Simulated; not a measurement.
Ta2C, DFT, LDA, PAW with the program's default frozen-core files, scalar-relativistic, run on 1 thread of Intel(R) Xeon(R) 6975P-C (Granite Rapids) on a shared host.

The cell comes from COD entry 8101059, which wasn't checked; take it as a given geometry. The listed cell was then made from it by scaling, straining or moving an atom.

Command: `dft run input.yaml --threads 1 --pin off --max-ram 4096MiB --backend cpu --events-out ev --progress --plain --runs-dir out`

```yaml
crystal:
  lattice:
    - [3.1059007354, 0.0, 0.0]
    - [-1.5529503677, 2.6897889385, 0.0]
    - [0.0, 0.0, 4.995864]
  atoms:
    - { symbol: Ta, position: [0.3333333333, 0.6666666667, 0.25201] }
    - { symbol: Ta, position: [0.6666666667, 0.3333333333, 0.74799] }
    - { symbol: C, position: [0.0, 0.0, 0.0] }
kpoints:
  mp_grid: { grid: [15, 15, 8] }
scf:
  occupations: { method: fermi_dirac, width: 0.03 }
hamiltonian:
  xc: lda
  pseudopotentials: { kind: paw }
output:
  forces: true
  stress: true
  eigenvalues: true
  efg: { contact_densities: true }
```

Problem. How large is the problem that the program sets up?

Solution. 192 irreducible k-points, 809 plane waves at Γ, 19 bands.

Problem. Estimate the wall time and the peak memory.

Solution. 4.6 s of wall time for 6 SCF iterations, with a peak of 0.47 GiB. Times on shared machines scatter by tens of per cent.

Problem. And the same cell and mesh by all-electron PAW (datasets made for this crystal), asked for forces, stress, eigenvalues, efg, on the same hardware?

Solution. 58 s, peak memory 1.6 GiB.
